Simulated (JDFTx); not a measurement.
# ScF3 (Pm-3m) in JDFTx: band structure with LDA

Aim: the band structure of ScF3 with LDA.

Everything below comes from runs of JDFTx 1.7.0 (patched build). Logs are shortened: lines on timing, memory, paths and dates and some standing lists are left out, and cuts for length are marked. The log counts tension as positive stress, the text compression.

## Step 1: Starting point

Symmetry: Pm-3m, No. 221, cubic system. Conventional cell: a = 4.012 Å, b = 4.012 Å, c = 4.012 Å, α = 90.00°, β = 90.00°, γ = 90.00°. Sc (site symmetry m-3m) is surrounded by 6 F at 2.01 Å. F (site symmetry 4/mmm) is surrounded by 2 Sc at 2.01 Å.

## Step 2: Band structure, LDA

The input, bands.in:

```
include ScF3.lattice
coords-type Lattice
include ScF3.ionpos

ion-species pseudo/Sc.upf
ion-species pseudo/F.upf
elec-cutoff 42 336
elec-ex-corr lda-PW
elec-smearing Fermi 0.0018374661
elec-n-bands 23
electronic-minimize nIterations 30 energyDiffThreshold 1e-06
davidson-band-ratio 1.3
forces-output-coords Cartesian
include path.kpoints
symmetries none
fix-electron-density run.$VAR

dump-name bands.$VAR
dump End Ecomponents EigStats BandEigs Kpoints Forces
```

The input, ScF3.lattice:

```
lattice \
    7.5824315888     0.0000000000     0.0000000000 \
    0.0000000000     7.5824315888     0.0000000000 \
    0.0000000000     0.0000000000     7.5824315888
```

The input, ScF3.ionpos:

```
ion Sc     0.0000000000     0.0000000000     0.0000000000 1
ion F      0.0000000000     0.0000000000     0.5000000000 1
ion F      0.0000000000     0.5000000000     0.0000000000 1
ion F      0.5000000000     0.0000000000     0.0000000000 1
```

The input, path.kpoints:

```
kpoint +0.0000000000 +0.0000000000 +0.0000000000 0.020000000000
kpoint +0.0000000000 +0.0833333333 +0.0000000000 0.020000000000
kpoint +0.0000000000 +0.1666666667 +0.0000000000 0.020000000000
kpoint +0.0000000000 +0.2500000000 +0.0000000000 0.020000000000
kpoint +0.0000000000 +0.3333333333 +0.0000000000 0.020000000000
kpoint +0.0000000000 +0.4166666667 +0.0000000000 0.020000000000
kpoint +0.0000000000 +0.5000000000 +0.0000000000 0.020000000000
kpoint +0.0833333333 +0.5000000000 +0.0000000000 0.020000000000
kpoint +0.1666666667 +0.5000000000 +0.0000000000 0.020000000000
kpoint +0.2500000000 +0.5000000000 +0.0000000000 0.020000000000
kpoint +0.3333333333 +0.5000000000 +0.0000000000 0.020000000000
kpoint +0.4166666667 +0.5000000000 +0.0000000000 0.020000000000
kpoint +0.5000000000 +0.5000000000 +0.0000000000 0.020000000000
kpoint +0.4444444444 +0.4444444444 +0.0000000000 0.020000000000
kpoint +0.3888888889 +0.3888888889 +0.0000000000 0.020000000000
kpoint +0.3333333333 +0.3333333333 +0.0000000000 0.020000000000
kpoint +0.2777777778 +0.2777777778 +0.0000000000 0.020000000000
kpoint +0.2222222222 +0.2222222222 +0.0000000000 0.020000000000
kpoint +0.1666666667 +0.1666666667 +0.0000000000 0.020000000000
kpoint +0.1111111111 +0.1111111111 +0.0000000000 0.020000000000
kpoint +0.0555555556 +0.0555555556 +0.0000000000 0.020000000000
kpoint +0.0000000000 +0.0000000000 +0.0000000000 0.020000000000
kpoint +0.0454545455 +0.0454545455 +0.0454545455 0.020000000000
kpoint +0.0909090909 +0.0909090909 +0.0909090909 0.020000000000
kpoint +0.1363636364 +0.1363636364 +0.1363636364 0.020000000000
kpoint +0.1818181818 +0.1818181818 +0.1818181818 0.020000000000
kpoint +0.2272727273 +0.2272727273 +0.2272727273 0.020000000000
kpoint +0.2727272727 +0.2727272727 +0.2727272727 0.020000000000
kpoint +0.3181818182 +0.3181818182 +0.3181818182 0.020000000000
kpoint +0.3636363636 +0.3636363636 +0.3636363636 0.020000000000
kpoint +0.4090909091 +0.4090909091 +0.4090909091 0.020000000000
kpoint +0.4545454545 +0.4545454545 +0.4545454545 0.020000000000
kpoint +0.5000000000 +0.5000000000 +0.5000000000 0.020000000000
kpoint +0.4500000000 +0.5000000000 +0.4500000000 0.020000000000
kpoint +0.4000000000 +0.5000000000 +0.4000000000 0.020000000000
kpoint +0.3500000000 +0.5000000000 +0.3500000000 0.020000000000
kpoint +0.3000000000 +0.5000000000 +0.3000000000 0.020000000000
kpoint +0.2500000000 +0.5000000000 +0.2500000000 0.020000000000
kpoint +0.2000000000 +0.5000000000 +0.2000000000 0.020000000000
kpoint +0.1500000000 +0.5000000000 +0.1500000000 0.020000000000
kpoint +0.1000000000 +0.5000000000 +0.1000000000 0.020000000000
kpoint +0.0500000000 +0.5000000000 +0.0500000000 0.020000000000
kpoint +0.0000000000 +0.5000000000 +0.0000000000 0.020000000000
kpoint +0.5000000000 +0.5000000000 +0.0000000000 0.020000000000
kpoint +0.5000000000 +0.5000000000 +0.0833333333 0.020000000000
kpoint +0.5000000000 +0.5000000000 +0.1666666667 0.020000000000
kpoint +0.5000000000 +0.5000000000 +0.2500000000 0.020000000000
kpoint +0.5000000000 +0.5000000000 +0.3333333333 0.020000000000
kpoint +0.5000000000 +0.5000000000 +0.4166666667 0.020000000000
kpoint +0.5000000000 +0.5000000000 +0.5000000000 0.020000000000
```

Potentials or basis: PseudoDojo-SR-LDA-0.4.1-standard with smoothed tails.

Launch:

```bash
$ jdftx -c 1 -i bands.in -o bands.out
```

What it wrote:

```text
*************** JDFTx 1.7.0 (patched build) ***************

Input parsed successfully to the following command list (including defaults):
[... the input with its defaults ...]

---------- Initializing the Grid ----------
R =
[      7.58243            0            0  ]
[            0      7.58243            0  ]
[            0            0      7.58243  ]
unit cell volume = 435.939
G =
[    0.82865          0          0  ]
[          0    0.82865          0  ]
[          0          0    0.82865  ]
Minimum fftbox size, Smin = [  64  64  64  ]
Chosen fftbox size, S = [  64  64  64  ]

---------- Initializing tighter grid for wavefunction operations ----------
R =
[      7.58243            0            0  ]
[            0      7.58243            0  ]
[            0            0      7.58243  ]
unit cell volume = 435.939
G =
[    0.82865          0          0  ]
[          0    0.82865          0  ]
[          0          0    0.82865  ]
Minimum fftbox size, Smin = [  48  48  48  ]
Chosen fftbox size, S = [  48  48  48  ]

---------- Exchange Correlation functional ----------
Initalized Slater LDA exchange.
Initalized Perdew-Wang LDA correlation.

---------- Setting up pseudopotentials ----------
Width of ionic core gaussian charges (only for fluid interactions / plotting) set to 0

Reading pseudopotential file 'pseudo/Sc.upf':
  'Sc' pseudopotential, 'SLA  PW   NOGX NOGC' functional
  Generated using ONCVPSP code by D. R. Hamann
  11 valence electrons, 4 orbitals, 6 projectors, 1001 radial grid points, with lMax = 2
    3S    l: 0   occupation:  2.0   eigenvalue: -2.010693
    3P    l: 1   occupation:  6.0   eigenvalue: -1.233572
    3D    l: 2   occupation:  1.0   eigenvalue: -0.125910
    4S    l: 0   occupation:  2.0   eigenvalue: -0.157747
  Core radius for overlap checks: 1.60 bohrs.

Reading pseudopotential file 'pseudo/F.upf':
  'F' pseudopotential, 'SLA  PW   NOGX NOGC' functional
  Generated using ONCVPSP code by D. R. Hamann
  7 valence electrons, 2 orbitals, 5 projectors, 824 radial grid points, with lMax = 2
    2S    l: 0   occupation:  2.0   eigenvalue: -1.089583
    2P    l: 1   occupation:  5.0   eigenvalue: -0.415093
  Core radius for overlap checks: 1.56 bohrs.

Initialized 2 species with 4 total atoms.

Folded 50 k-points by 1x1x1 to 50 k-points.

---------- Setting up k-points, bands, fillings ----------
No reducable k-points.
Computing the number of bands and number of electrons
Calculating initial fillings.
nElectrons:  32.000000   nBands: 23   nStates: 50

----- Setting up reduced wavefunction bases (one per k-point) -----
average nbasis = 5668.600 , ideal nbasis = 5667.525

---------- Setting up ewald sum ----------
Optimum gaussian width for ewald sums = 2.400906 bohr.
Real space sum over 1331 unit cells with max indices [  5  5  5  ]
Reciprocal space sum over 2197 terms with max indices [  6  6  6  ]

---------- Allocating electronic variables ----------
Reading n from file 'run.n' ... done
Initializing wave functions:  linear combination of atomic orbitals
Note: number of bands (23) exceeds available atomic orbitals (22)

----------- Band structure minimization -------------
Minimization will be done independently for each quantum number.

---- Minimization of quantum number:     0  [ +0.0000000 +0.0000000 +0.0000000 ]  0.040000000 ----
BandDavidson: Iter:   0  Eband: -0.192649720049521
BandDavidson: Iter:   1  Eband: -0.203040963865923  dEband: -1.039124e-02
BandDavidson: Iter:   2  Eband: -0.205776568357136  dEband: -2.735604e-03
BandDavidson: Iter:   3  Eband: -0.206856085215357  dEband: -1.079517e-03
[... 617 lines of inner loops ...]
BandDavidson: Iter:   8  Eband: -0.195941241607446  dEband: -1.035266e-06
BandDavidson: Iter:   9  Eband: -0.195941670442140  dEband: -4.288347e-07
BandDavidson: Converged (dEband<1.000000e-06)
	FillingsUpdate:  mu: +0.100000000  nElectrons: 32.000000

Dumping 'bands.eigStats' ...
	eMin: -1.688943 at state 21 ( [ +0.000000 +0.000000 +0.000000 ] spin 0 )
	HOMO: -0.022297 at state 32 ( [ +0.500000 +0.500000 +0.500000 ] spin 0 )
	mu  : +0.100000
	LUMO: +0.206918 at state 0 ( [ +0.000000 +0.000000 +0.000000 ] spin 0 )
	eMax: +0.562646 at state 0 ( [ +0.000000 +0.000000 +0.000000 ] spin 0 )
	HOMO-LUMO gap: +0.229214
	Optical gap  : +0.249413 at state 0 ( [ +0.000000 +0.000000 +0.000000 ] spin 0 )
Done!
[note: mu, HOMO and LUMO in a band run belong to the points of the path alone and aren't those of the crystal]
```

Wall time 34 s (1 thread of Intel Xeon 6975P-C (Granite Rapids), shared host); peak memory 0.18 GiB.

Results:

| Quantity | Value |
| --- | --- |
| Band gap along the path | 6.24 eV, indirect (least direct gap 6.79 eV) |

Levels at the corners of the path, in eV from the valence-band top:
| point | band 13 | band 14 | band 15 | band 16 | band 17 | band 18 | band 19 |
| --- | --- | --- | --- | --- | --- | --- | --- |
| Γ | -0.59 | -0.55 | -0.55 | -0.55 | 6.24 | 6.24 | 6.24 |
| X | -1.17 | -0.71 | -0.55 | -0.55 | 6.28 | 7.15 | 7.15 |
| M | -1.14 | -0.96 | -0.96 | -0.01 | 7.19 | 7.19 | 7.84 |
| Γ | -0.59 | -0.55 | -0.55 | -0.55 | 6.24 | 6.24 | 6.24 |
| R | -2.29 | 0.00 | 0.00 | 0.00 | 7.88 | 7.88 | 7.88 |
| X | -1.17 | -0.71 | -0.55 | -0.55 | 6.28 | 7.15 | 7.15 |
| M | -1.14 | -0.96 | -0.96 | -0.01 | 7.19 | 7.19 | 7.84 |
| R | -2.29 | 0.00 | 0.00 | 0.00 | 7.88 | 7.88 | 7.88 |

## Step 3: For comparison

An earlier run on the cell as given: functional PBEsol; potentials or basis PseudoDojo-SR-PBEsol-0.4.1-standard with smoothed tails; cutoff 1143 eV; density cutoff 9143 eV; k mesh 7 × 7 × 7; occupations fermi-dirac, width 0.05 eV; no spin polarisation.

* Pressure: 0.3 GPa
* Band gap on the k mesh: 6.35 eV, indirect (least direct gap 6.86 eV)
* Loewdin charges: Sc +1.44; F -0.46 e
